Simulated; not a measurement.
Te2Au:

```
CELL_PARAMETERS angstrom
3.59735 -2.20730 0.00000
3.59735 2.20730 0.00000
-0.00336 0.00000 5.07030
ATOMIC_POSITIONS crystal
Au 0.00000 0.00000 0.00000
Te 0.31065 0.31065 0.71167
Te 0.68935 0.68935 0.28833
```

Base run:

* Program: an electronic-structure code
* Functional: LDA
* Potentials or basis: all-electron LAPW, scalar-relativistic
* Cutoff: 268 eV
* Density cutoff: 1072 eV
* Basis error allowed: 0.002 eV/atom
* k mesh: 7 × 7 × 5
* Occupations: fermi-dirac, width 0.05 eV
* Spin: no spin polarisation

Its results: pressure -4.1 GPa; largest force 0.068 eV/Å.

Q: The run is repeated on the same cell with these changes: functional from LDA to PBEsol. What comes out?

A: Pressure -2.4 GPa; largest force 0.128 eV/Å.

PBEsol binds less tightly than LDA, so the same cell stands under more pressure.

Not every run made on this cell is shown here.

Wall-clock times with 3 atoms in the input: LDA band structure, 38 s; PBEsol band structure, 41 s. They ran on 2 threads of Arm Neoverse V2. Each time covers all that its run computed. The hosts were shared with other jobs. The program was a development build.
